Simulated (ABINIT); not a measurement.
ScB2, 3 atoms in the cell. It takes space group P6/mmm (No. 191, hexagonal). Conventional cell: a = 3.150 Å, b = 3.150 Å, c = 3.520 Å, α = 90.00°, β = 90.00°, γ = 120.00°. Sc (site symmetry 6/mmm) is surrounded by 12 B at 2.53 Å. B (site symmetry -6m2) has 3 B at 1.82 Å as nearest neighbours. 

* Program: ABINIT 10.8.3 (patched build)
* Task: relaxation of cell and atoms
* Functional: PBEsol
* Potentials or basis: JTH PAW PBE v2.0
* Cutoff: 408 eV
* k mesh: 8 × 8 × 6
* Occupations: fermi-dirac, width 0.05 eV
* Spin: no spin polarisation
* Cell freedom (optcell): 2
* Optimiser (ionmov): 2
* Cutoff smearing ecutsm (Ha): 0.5
* Force stop (Ha/bohr): 2e-05
* Fine-grid cutoff: 816.342 eV

Potentials or basis: JTH PAW PBE v2.0.

Command:

```bash
$ abinit run.abi > log 2>&1
```

Hardware: 1 thread of Arm Neoverse V1, with other jobs on the host.

Q: How long does it take, and how much memory?

A: Wall time 85 s on 1 thread of Arm Neoverse V1, with other jobs on the host, peak memory 0.11 GiB. Counts: scf iterations 48, mpi ranks 1, k points 40, bands 13, plane waves 731, ion steps 5.
